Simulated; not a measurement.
# NbRh (P4/mmm): notebook, part 2 of 2

The steps go on from the part before.

### Step 4. Single point, PBE

The input, input.yaml:

```yaml
crystal:
  lattice:
    - [2.842, 0.0, 0.0]
    - [0.0, 2.842, 0.0]
    - [0.0, 0.0, 3.809]
  atoms:
    - { symbol: Rh, position: [0.5, 0.5, 0.5] }
    - { symbol: Nb, position: [0.0, 0.0, 0.0] }
hamiltonian:
  xc: pbe
  pseudopotentials: { kind: paw }
kpoints:
  mp_grid: { grid: [9, 9, 7] }
scf:
  occupations: { method: gaussian, width: 0.012 }
output:
  forces: true
  stress: true
  eigenvalues: true
```

Potentials or basis: built-in PAW.

Launch:

```bash
$ dft run input.yaml --threads 2 --pin off --max-ram 5632MiB --backend cpu --events-out ev --progress --plain --runs-dir out
```

Standard output:

```text
Warning: RAYON_NUM_THREADS=2 ignored (pool sized by the plan → 2); use --threads N
Engine: dft, aarch64-unknown-linux-gnu
Pseudopotentials: kind: paw
Pseudopotential: Rh, paw, valence charge 17, recommended cutoff 420 eV (normal), Rh.paw
Pseudopotential: Nb, paw, valence charge 13, recommended cutoff 420 eV (normal), Nb.paw
Functional definition: PBE
  parameter kappa = 0.804
  parameter beta = 0.06672455060314922
  exchange = pbe_x(kappa = kappa, mu = beta*pi^2/3)
  correlation = pbe_c(beta = beta)
Crystal: 2 atoms, lattice volume = 30.765 Å³
Basis set: ecut = 420 eV, 617 PW (Γ), exchange–correlation on 40×40×54 points (8 copies of the dense FFT grid, shifted against one another)
Bands: 19, of which v1, the nominal top of the filled ones, is band 15 counted from 1 (14 counted from 0)
[... 33 lines left out ...]
  E_vxc        = -493.599771  (∫ρ·V_xc dr)
  E_paw        = -6660.158201  (= ΣΔE_a)
  E_vpaw       = -378.677251  (= ΣTr[D̂ρ^β])
  E_aug_tail   = 0.000870  (compensation charges beyond the density's cutoff)
  E_ewald      = -3796.805736
  E_smearing   = -0.000000  (= −TS)
  E_closure    = -0.000000  (closes the sum)
  Σ components = -10955.999448   (vs F -10955.999448, Δ=0.00e0)
--- Forces (eV/Å), atoms counted from 1 ---
  atom   1  Rh     0.00000000    -0.00000000     0.00000000
  atom   2  Nb    -0.00000000     0.00000000     0.00000000
  max |Σ_I F_I| component: 1.60e-29 eV/Å
--- Stress (GPa, compression-positive) ---
        5.879248       0.000000       0.000000
        0.000000       5.879248       0.000000
        0.000000       0.000000       9.988678
  P = ⅓ Tr σ = 7.2491 GPa (72.491 kbar)
--- Band table (eV; the first three rows and the last of 60) ---
  k-point 0: bands = ["-57.8050", "-34.1658", "-25.7573", "-25.5720", "-25.5720", "-10.2460", "-9.7185", "-9.7185", "13.5977", "15.1689", "15.6493", "18.4040", "18.4040", "19.7339", "19.9590", "21.8783", "24.8352", "24.8352", "25.0782"]
  k-point 1: bands = ["-57.8049", "-34.1667", "-25.7549", "-25.5718", "-25.5718", "-10.2653", "-9.7199", "-9.7199", "13.8973", "15.3464", "15.7694", "18.5121", "18.5121", "19.4915", "19.9891", "21.5546", "24.3672", "24.3672", "24.4446"]
  k-point 2: bands = ["-57.8048", "-34.1686", "-25.7496", "-25.5712", "-25.5712", "-10.3083", "-9.7230", "-9.7230", "14.7149", "15.7988", "16.0996", "18.7950", "18.7950", "18.9020", "20.0591", "20.6074", "23.0743", "23.4293", "23.4293"]
  k-point 59: bands = ["-57.7686", "-33.9445", "-25.7675", "-25.7669", "-25.7139", "-10.5568", "-10.5561", "-10.1087", "16.5419", "16.9617", "17.2889", "17.4084", "18.8468", "18.9435", "19.6650", "21.2582", "23.4742", "26.1070", "29.1940"]
```

It took 0.99 s on 2 threads of Arm Neoverse V1, shared host; peak memory 0.31 GiB.

What came out:

```yaml
Free_energy: -10955.9994 eV
Pressure: 7.2 GPa
```

Levels at points of the mesh, in eV from the Fermi level:
```
           k point  band 13  band 14  band 15  band 16  band 17  band 18
(0.00, 0.00, 0.00)    -2.25    -0.92    -0.70     1.22     4.18     4.18
```

### Step 5. Single point, PBE

Edit input.yaml of step 4 so:

```diff
@@ -14,3 +14,3 @@
 scf:
-  occupations: { method: gaussian, width: 0.012 }
+  occupations: { method: gaussian, width: 0.013 }
 output:
```

Potentials or basis: built-in PAW.

Launch:

```bash
$ dft run input.yaml --threads 2 --pin off --max-ram 5632MiB --backend cpu --events-out ev --progress --plain --runs-dir out
```

Standard output:

```text
Warning: RAYON_NUM_THREADS=2 ignored (pool sized by the plan → 2); use --threads N
[... 9 set-up lines as earlier in the session ...]
Crystal: 2 atoms, lattice volume = 30.765 Å³
Basis set: ecut = 420 eV, 617 PW (Γ), exchange–correlation on 40×40×54 points (8 copies of the dense FFT grid, shifted against one another)
Bands: 19, of which v1, the nominal top of the filled ones, is band 15 counted from 1 (14 counted from 0)
[... 33 lines left out ...]
  E_vxc        = -493.599772  (∫ρ·V_xc dr)
  E_paw        = -6660.158191  (= ΣΔE_a)
  E_vpaw       = -378.677239  (= ΣTr[D̂ρ^β])
  E_aug_tail   = 0.000870  (compensation charges beyond the density's cutoff)
  E_ewald      = -3796.805736
  E_smearing   = -0.000000  (= −TS)
  E_closure    = 0.000000  (closes the sum)
  Σ components = -10955.999448   (vs F -10955.999448, Δ=0.00e0)
--- Forces (eV/Å), atoms counted from 1 ---
  atom   1  Rh     0.00000000    -0.00000000     0.00000000
  atom   2  Nb    -0.00000000    -0.00000000     0.00000000
  max |Σ_I F_I| component: 4.20e-29 eV/Å
--- Stress (GPa, compression-positive) ---
        5.879250       0.000000       0.000000
        0.000000       5.879250       0.000000
        0.000000       0.000000       9.988682
  P = ⅓ Tr σ = 7.2491 GPa (72.491 kbar)
--- Band table (eV; the first three rows and the last of 60) ---
  k-point 0: bands = ["-57.8050", "-34.1658", "-25.7573", "-25.5720", "-25.5720", "-10.2460", "-9.7185", "-9.7185", "13.5977", "15.1689", "15.6493", "18.4040", "18.4040", "19.7339", "19.9590", "21.8783", "24.8352", "24.8352", "25.0782"]
  k-point 1: bands = ["-57.8049", "-34.1667", "-25.7549", "-25.5718", "-25.5718", "-10.2653", "-9.7199", "-9.7199", "13.8973", "15.3464", "15.7694", "18.5121", "18.5121", "19.4915", "19.9891", "21.5546", "24.3672", "24.3672", "24.4446"]
  k-point 2: bands = ["-57.8048", "-34.1686", "-25.7496", "-25.5712", "-25.5712", "-10.3083", "-9.7230", "-9.7230", "14.7149", "15.7988", "16.0996", "18.7950", "18.7950", "18.9020", "20.0591", "20.6074", "23.0743", "23.4293", "23.4293"]
  k-point 59: bands = ["-57.7686", "-33.9445", "-25.7675", "-25.7669", "-25.7139", "-10.5568", "-10.5561", "-10.1087", "16.5419", "16.9617", "17.2889", "17.4084", "18.8468", "18.9435", "19.6650", "21.2582", "23.4742", "26.1070", "29.1940"]
```

It took 1 s on 2 threads of Arm Neoverse V1, shared host; peak memory 0.31 GiB.

Results:

* Free energy: -10955.9994 eV
* Pressure: 7.2 GPa

Stress tensor (GPa, compression positive):
```
5.88 0.00 0.00
0.00 5.88 0.00
0.00 0.00 9.99
```

Levels at points of the mesh, in eV from the Fermi level:
| k point | band 11 | band 12 | band 13 | band 14 | band 15 | band 16 | band 17 | band 18 | band 19 |
| --- | --- | --- | --- | --- | --- | --- | --- | --- | --- |
| (0.00, 0.00, 0.00) | -5.01 | -2.25 | -2.25 | -0.92 | -0.70 | 1.22 | 4.18 | 4.18 | 4.42 |

### Step 6. Single point, PBE

Edit input.yaml of step 5 so:

```diff
@@ -14,3 +14,3 @@
 scf:
-  occupations: { method: gaussian, width: 0.013 }
+  occupations: { method: gaussian, width: 0.014 }
 output:
```

Potentials or basis: built-in PAW.

Launch:

```bash
$ dft run input.yaml --threads 2 --pin off --max-ram 5632MiB --backend cpu --events-out ev --progress --plain --runs-dir out
```

Run time: 0.99 s. Hardware: 2 threads of Arm Neoverse V1, shared host; peak memory 0.31 GiB.

The run converged. Its results:

```yaml
Free_energy: -10955.9994 eV
Pressure: 7.2 GPa
```

Stress tensor (GPa, compression positive):
```
5.88 0.00 0.00
0.00 5.88 0.00
0.00 0.00 9.99
```

Levels at points of the mesh, in eV from the Fermi level:
| k point | band 13 | band 14 | band 15 | band 16 | band 17 | band 18 |
| --- | --- | --- | --- | --- | --- | --- |
| (0.00, 0.00, 0.00) | -2.25 | -0.92 | -0.70 | 1.22 | 4.18 | 4.18 |

### Step 7. The runs side by side

```csv
task,level,cell,smearing,gap on the mesh (eV),pressure (GPa),relaxed volume (Å³/atom)
relaxation of cell and atoms,revPBE,relaxed,fermi-dirac 0.05 eV,none,0.0,16.04
relaxation of cell and atoms,BLYP,relaxed,fermi-dirac 0.05 eV,none,0.0,16.55
single point,PBE,as given,gaussian 0.012 eV,-,7.2,-
single point,PBE,as given,gaussian 0.013 eV,-,7.2,-
single point,PBE,as given,gaussian 0.014 eV,-,7.2,-
```

Alike in all rows: potentials or basis built-in PAW; no spin polarisation; k mesh 9 × 9 × 7; cutoff (eV) 420.

Caveats: the plane-wave basis is chosen anew once the cell has moved, so the energies of steps on either side of that aren't comparable (some runs); the PAW data sets come from PBE, with cores solved anew for the run's functional, which leaves a small shift of forces and pressure (some runs).

Absolute energies hang on the potentials; compare differences alone.
